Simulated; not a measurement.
## Zr2Ga: do energies and stresses tell the same story?

All numbers below come from an electronic-structure code, DFT PBEsol, scalar-relativistic, plane waves, PAW.

Settings: cutoff 420 eV, Γ-centred mesh 8×8×8 on the computed 6-atom cell, Gaussian smearing of 0.10 eV; no spin polarisation.

Relaxed cell: I4/mcm, a = 6.625 Å, b = 6.625 Å, c = 5.388 Å, α = 90.00°, β = 90.00°, γ = 90.00°, 6 atoms in the primitive cell. Whether it is the stable form of this composition wasn't checked.

Energies at zero smearing and pressures from the stress tensor, at volumes with shape and atoms relaxed:
```csv
V (Å³/atom),E − E(first) (meV/atom),P (GPa)
18.525,0.00,8.00
19.116,-21.38,3.71
19.708,-27.95,-0.01
20.299,-21.67,-3.23
20.890,-4.30,-6.02
```

Question: Check P = −dE/dV between neighbouring volumes, and get the bulk modulus from the pressures alone.

Answer: With 1 eV/Å³ = 160.2 GPa:
| middle V (Å³/atom) | −ΔE/ΔV (GPa) | mean P (GPa) |
| --- | --- | --- |
| 18.821 | 5.795 | 5.859 |
| 19.412 | 1.780 | 1.850 |
| 20.003 | -1.702 | -1.623 |
| 20.595 | -4.708 | -4.626 |

The two differ by 0.08 GPa at most. The mean of two end pressures misses the average over a step by about ΔV² P″/12, up to 0.05 GPa here; with that taken off 0.05 GPa remains. The stress is the derivative of the free energy, not of the energy at zero smearing, and with free energies 0.00 GPa remains. Around V = 19.708 Å³/atom, the two neighbours give B = −V ΔP/ΔV = 19.708 × 6.95 / 1.182 = 115.8 GPa, against B0 = 115.8 GPa from the Birch–Murnaghan fit of the energies.

Cost: 6 runs of about 8.8 core-minutes in all, on Arm Neoverse V1 (shared hosts).